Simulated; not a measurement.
NaTiO2:

```
CELL_PARAMETERS angstrom
1.50659 0.86983 5.39905
-1.50659 0.86983 5.39905
0.00000 -1.73966 5.39905
ATOMIC_POSITIONS crystal
Ti 0.50000 0.50000 0.50000
Na 0.00000 0.00000 0.00000
O 0.23620 0.23620 0.23620
O 0.76380 0.76380 0.76380
```

The cell comes from a database or a generator and needn't be the stable form of this composition.

Base run:

| Item | Value |
| --- | --- |
| Program | unnamed code |
| Functional | PBEsol |
| Potentials or basis | all-electron LAPW, scalar-relativistic |
| Cutoff | 339 eV |
| Density cutoff | 1357 eV |
| Basis error allowed | 0.002 eV/atom |
| k mesh | 10 × 10 × 10 |
| Occupations | fermi-dirac, width 0.05 eV |
| Spin | no spin polarisation |
| Hubbard terms | Ti d U = 4 eV |

Its results: band gap on the k mesh none (metal or under the smearing width); pressure -1.1 GPa; largest force 0.057 eV/Å.

After a change of settings the same cell gave: band gap on the k mesh none (metal or under the smearing width); pressure 3.4 GPa; largest force 0.118 eV/Å. Which change was it?
A. hubbard terms from Ti d U = 4 eV to Ti d U = 8 eV
B. potentials or basis from all-electron LAPW, scalar-relativistic to all-electron PAW datasets made for the crystal; hubbard terms from Ti d U = 4 eV to none
C. basis error allowed from 0.002 eV/atom to 0.001 eV/atom; hubbard terms from Ti d U = 4 eV to none
D. hubbard terms from Ti d U = 4 eV to Ti d U = 6 eV

A.

Caveats: U is the effective U less J, on atomic orbitals that reach past the spheres; an odd number of electrons without spin polarisation forces a metal; a magnetic or distorted state may lie lower; U without spin polarisation on a metal has little footing.

Not every run made on this cell is shown here.

Time and hardware: 9 timed runs behind this (inputs of 4 atoms) took 14 to 41 s of wall time each (median 31 s), on 2 threads of Arm Neoverse V1 or Arm Neoverse V2. Among them: PBEsol single point, 41 s. Launch command: `dft run input.yaml --threads 2 --pin off --max-ram 8192MiB --backend cpu --events-out ev --progress --plain --runs-dir out`. The hosts were shared with other jobs. The program was a development build.
